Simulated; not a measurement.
A plane-wave DFT run (scalar-relativistic PAW potentials unless the input names others): input and command.

```yaml
crystal:
  lattice:
    - [4.7796805937, 0.0, 0.0]
    - [-2.3898402968, 4.1393248162, 0.0]
    - [0.0, 0.0, 6.5552349491]
  atoms:
    - { symbol: Ta, position: [0.5, 0.0, 0.5] }
    - { symbol: Ta, position: [0.5, 0.5, 0.8333333333] }
    - { symbol: Ta, position: [0.0, 0.5, 0.1666666667] }
    - { symbol: Si, position: [0.1583094661, 0.3166189323, 0.5] }
    - { symbol: Si, position: [0.8416905339, 0.1583094661, 0.8333333333] }
    - { symbol: Si, position: [0.6833810677, 0.8416905339, 0.1666666667] }
    - { symbol: Si, position: [0.8416905339, 0.6833810677, 0.5] }
    - { symbol: Si, position: [0.1583094661, 0.8416905339, 0.8333333333] }
    - { symbol: Si, position: [0.3166189323, 0.1583094661, 0.1666666667] }
basis:
  ecutwfc: 500
kpoints:
  mp_grid: { grid: [0, 12, 6] }
hamiltonian:
  xc: r2scan
scf:
  occupations: { method: gaussian, width: 0.1 }
  max_iter: 50
output:
  forces: true
  eigenvalues: true
  stress: true
```

```bash
dft run input.yaml --threads 2 --pin off --max-ram 5120MiB --backend cpu --events-out ev --progress --plain --runs-dir out
```

Task: Will this input run?

Result: The program refuses it, because of a mesh with a zero (kpoints.mp_grid.grid: [12, 12, 6] → [0, 12, 6]). With the sound run's settings it is accepted.

Abridged log:
```
Error: invalid value for `kpoints.mp_grid.grid`: each dimension must be in 1..=255
```

Cost: 1 run of about 0.0083 core-minutes, on Intel Xeon Processor @ 2.50GHz (Skylake/Cascade Lake) (shared hosts).